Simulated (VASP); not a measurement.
Runs of VASP 6.6.1 on MgTe. It takes space group P6_3mc (No. 186, hexagonal). The conventional cell has a = 4.520 Å, b = 4.520 Å, c = 7.330 Å, α = 90.00°, β = 90.00°, γ = 120.00°. Te (site symmetry 3m) is surrounded by 4 Mg at 2.74 to 2.82 Å. Mg (site symmetry 3m) has 4 Te at 2.74 to 2.82 Å as nearest neighbours. 

```tsv
task	level	potentials or basis	spin	cell	k mesh	cutoff (eV)	gap on the mesh (eV)	pressure (GPa)	relaxed volume (Å³/atom)
relaxation of cell and atoms	PBE	VASP PAW PBE potentials, release 64 (Te, Mg)	off	relaxed	7 × 7 × 4	600	(b)	0.0	34.49
band structure	PBE	VASP PAW PBE potentials, release 64 (Te, Mg)	off	as given	7 × 7 × 4	520	2.55	-	-
band structure	PBEsol	VASP PAW PBE potentials, release 64 (Te, Mg)	off	as given	7 × 7 × 4	520	2.44	-	-
relaxation of cell and atoms	LDA	VASP PAW LDA potentials, release 64 (Te, Mg)	off	relaxed	7 × 7 × 4	600	(a)	0.0	32.27
```

Alike in all rows: smearing fermi-dirac 0.05 eV.

Question: Fill in the values left out.

Answer: (a) 2.45; (b) 2.36.

Caveats: spin-orbit coupling is left out, which moves the levels of the heavy elements; the PAW data sets were made with another functional, which shifts forces and pressure a little (some runs).

A k mesh can miss the band edges, and the runs leave out spin-orbit coupling on Te.

Wall time of the runs with 4 atoms in the input: PBE band structure, 2 min; PBE cell relaxation, 2.6 min; LDA cell relaxation, 3 min; PBEsol band structure, 3.2 min. They ran on one MPI rank of Intel Xeon Platinum 8259CL (Skylake/Cascade Lake). Launch command: `mpirun -np 1 vasp_std > vasp.out`. This isn't a like-for-like benchmark. The hosts were shared with other jobs, which can slow a run.
